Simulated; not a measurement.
YAlSi under strain

Method: DFT PBEsol, scalar-relativistic, plane waves, PAW. Settings: 420 eV cutoff, 10×4×6 k-mesh, Gaussian smearing of 0.10 eV, no spin polarisation.

Reference structure (relaxed):

```
Y Al Si
1.0
     3.97649    0.00000    0.00000
     0.00000   10.19800    0.00000
     0.00000    0.00000    5.67051
Y Al Si
4 4 4
Direct
  0.00000 0.30467 0.25000
  0.50000 0.19533 0.75000
  0.50000 0.80467 0.25000
  0.00000 0.69533 0.75000
  0.00000 0.00000 0.00000
  0.00000 0.00000 0.50000
  0.50000 0.50000 0.00000
  0.50000 0.50000 0.50000
  0.50000 0.09899 0.25000
  0.00000 0.40101 0.75000
  0.00000 0.59899 0.25000
  0.50000 0.90101 0.75000
```

Deformation: biaxial strain in the a-b plane, with the length and tilt of c and the atoms relaxed, all within the symmetry that the strain leaves. Energies are extrapolated to zero smearing. On this cell's mesh the reference holds a stress of up to 0.11 GPa.

```tsv
strain (%)	ΔE (meV/atom)	a (Å)	b (Å)	c (Å)
-6.0	120.0	3.738	9.586	5.826
-4.0	49.8	3.817	9.790	5.762
-2.0	11.4	3.897	9.994	5.714
+0.0	0.0	3.976	10.198	5.671
+2.0	11.0	4.056	10.402	5.633
+4.0	40.2	4.136	10.606	5.594
```

(1) What stiffness (1/V) d²E/dε² at zero strain does a cubic fit over all points give?

(2) How does the free axis c answer a small strain?

Answers

(1) A cubic fit gives (1/V) d²E/dε² = 471 GPa at zero strain (twice the biaxial modulus).

(2) Between the innermost points its strain is -0.36 times the applied one.

Wall time of the runs with 12 atoms in the input, where recorded: PBEsol single point, 11 s on one thread of AMD EPYC 9R45 (Zen 5); PBEsol cell relaxation (5 runs), 2.9 to 5.1 min each on one thread of Intel Xeon Platinum 8259CL (Skylake/Cascade Lake). The times give a sense of scale, and aren't a controlled comparison. The hosts were shared, and the program was a development build.
